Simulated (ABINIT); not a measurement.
Input of an ABINIT 10.8.3 (patched build) run:

run.abi

```
# Pseudopotentials
pp_dirpath "./"
pseudos "Hf.GGA_PBE-JTH.xml, S.GGA_PBE-JTH.xml"

# Structure
acell 6.3970933118 6.3970933117 6.4803167811
rprim
     1.0000000000     0.0000000000     0.0000000000
    -0.5000000000     0.8660254038     0.0000000000
     0.0000000000     0.0000000000     1.0000000000
ntypat 2
znucl 72 16
natom 2
typat 1 2
xred
     0.0000000000     0.0000000000     0.0000000000
     0.6666666667     0.3333333333     0.5000000000

# Plane-wave basis
ecut 24.0
pawecutdg 46.0
pawxcdev 0

# k points
kptopt 1
ngkpt 9 9 8
nshiftk 1
shiftk 0.0 0.0 0.0

# Exchange and correlation
ixc 11

# Bands and occupations
nband 13
occopt 3
tsmear 0.05 eV

# SCF cycle
nstep 100
tolvrs 1.0e-9

# Output
iomode 3
prtwf 0
prtden 0
prteig 0
prtebands 0
enunit 2
```

Potentials or basis: JTH PAW PBE v2.0.

The run is started by

```console
$ abinit run.abi > log 2>&1
```

Problem. Estimate the band gap on the k mesh.

Solution. None (metal or under the smearing width).

Problem. Predict the pressure.

Solution. 1.7 GPa.

Stress tensor (GPa, compression positive):
```
1.50 0.00 0.00
0.00 1.50 0.00
0.00 0.00 2.13
```

The run has no spin-orbit coupling, so splittings on Hf are missing.

Cost: the PBE single point behind this (2 atoms in its input) took 23 s of wall time on one thread of Arm Neoverse V2. The host was shared with other jobs, which can slow a run.
